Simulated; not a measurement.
Runs of the program on SnPt. It takes space group P6_3/mmc (No. 194, hexagonal). The conventional cell has a = 4.101 Å, b = 4.101 Å, c = 5.441 Å, α = 90.00°, β = 90.00°, γ = 120.00°. Pt (site symmetry -3m) is surrounded by 2 Pt at 2.72 Å and 6 Sn at 2.73 Å. Sn (site symmetry -6m2) is surrounded by 6 Pt at 2.73 Å.

| task | level | spin | cell | k mesh | points for each segment of the path | atoms under strain | gap on the mesh (eV) | pressure (GPa) |
| --- | --- | --- | --- | --- | --- | --- | --- | --- |
| band structure | RPBE | off | as given | 8 × 8 × 5 | 14 | - | none | (a) |
| relaxation of cell and atoms | RPBE | off | relaxed | 8 × 8 × 5 | - | - | none | 0.0 |
| band structure | PBEsol | SOC, no magnetisation | as given | 6 × 6 × 4 | 14 | - | none | 1.2 |
| elastic constants | PBEsol | off | as given | 6 × 6 × 4 | - | clamped | none | 1.6 |

Alike in all rows: potentials or basis built-in PAW; cutoff (eV) 420; smearing fermi-dirac 0.05 eV.

Task: Fill in the values left out.

Result: (a) 10.5.

Caveats: the PAW data sets come from PBE, with cores solved anew for the run's functional, which leaves a small shift of forces and pressure; spin-orbit coupling is left out, which moves the levels of the heavy elements (some runs); the plane-wave basis is chosen anew once the cell has moved, so the energies of steps on either side of that aren't comparable (some runs); elastic constants of metals need much finer meshes, so these are rough (some runs).

A k mesh can miss the band edges, and rows without SOC leave out spin-orbit coupling on Pt, Sn.

A gap of «none» marks a metal or a gap under the smearing width.

Wall time of the runs with 4 atoms in the input: RPBE band structure, 9.4 s; RPBE cell relaxation, 20 s; PBEsol elastic-constant run, 24 s; PBEsol band structure with spin-orbit coupling, 2.1 min. They ran on one thread of Intel Xeon at 2.3 GHz. Launch command: `dft run input.yaml --threads 1 --pin off --max-ram 3584MiB --backend cpu --events-out ev --progress --plain --runs-dir out`. Each time covers all that its run computed. The hosts were shared with other jobs. The program was a development build.
